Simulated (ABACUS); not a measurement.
VO2 under changes of volume

One of the cells (12.336 Å³/atom); the others are scaled copies at fixed shape and fractional positions:

```
V O
1.0
     2.51207   -1.53360    0.00000
     2.51207    1.53360    0.00000
    -1.55291    0.00000    4.80323
V O
1 2
Direct
  0.00000 0.00000 0.00000
  0.26167 0.26167 0.79892
  0.73833 0.73833 0.20108
```

The cell comes from a database or a generator and needn't be the stable form of this composition.

```yaml
Program: ABACUS 3.10.1
Functional: PBE
Potentials_or_basis: PseudoDojo NC SR 0.4.1 PBE standard
Cutoff: 1143 eV
Density_cutoff: 4572 eV
Basis: plane waves
k_mesh: 10 × 10 × 6
Occupations: fermi-dirac, width 0.05 eV
Spin: collinear spin, ferromagnetic start
Starting_moments: "[2.0, 0.0, 0.0] μB"
```

| volume (Å³/atom) | energy over the lowest point (meV/atom) | pressure (GPa) | largest force (eV/Å) |
| --- | --- | --- | --- |
| 11.596 | 2.13 | 3.4 | 0.554 |
| 11.843 | 0.00 | -0.7 | 0.334 |
| 12.090 | 3.89 | -4.4 | 0.362 |
| 12.336 | 13.16 | -7.7 | 0.564 |
| 12.583 | 27.25 | -10.7 | 0.795 |
| 12.830 | ? | ? | ? |
| 13.077 | 67.89 | -15.7 | 1.233 |

Problem. What does the run at 12.830 Å³/atom give?

Solution. Energy over the lowest point 45.65 meV/atom; pressure -13.3 GPa; largest force 1.020 eV/Å.

Worked out: A Birch-Murnaghan fit of order 3 (a polynomial in V^(-2/3)) to the other rows has its minimum at 11.80 Å³/atom with B0 = V·E''(V) = 191 GPa and B' = 4.4 at fixed shape and positions, which overstates the stiffness. It gives 45.65 meV/atom at 12.830 Å³/atom, against the run's 45.65, and -dE/dV = -13.2 GPa, against -13.3.

Energies are extrapolated to zero smearing.

Caveats: forces of over 1 eV/Å show positions far from the minimum, so gaps and moduli don't describe the material at rest (some runs).

Run times: 7 timed runs behind this (PBE equation of state; inputs of 3 atoms) took 88 s to 3.1 min of wall time each (median 2.9 min), on 4 MPI ranks of Intel Xeon Platinum 8259CL (Skylake/Cascade Lake). Launch command: `OMP_NUM_THREADS=1 mpirun -np 4 abacus > log`. The hosts were shared, so the times are rough.
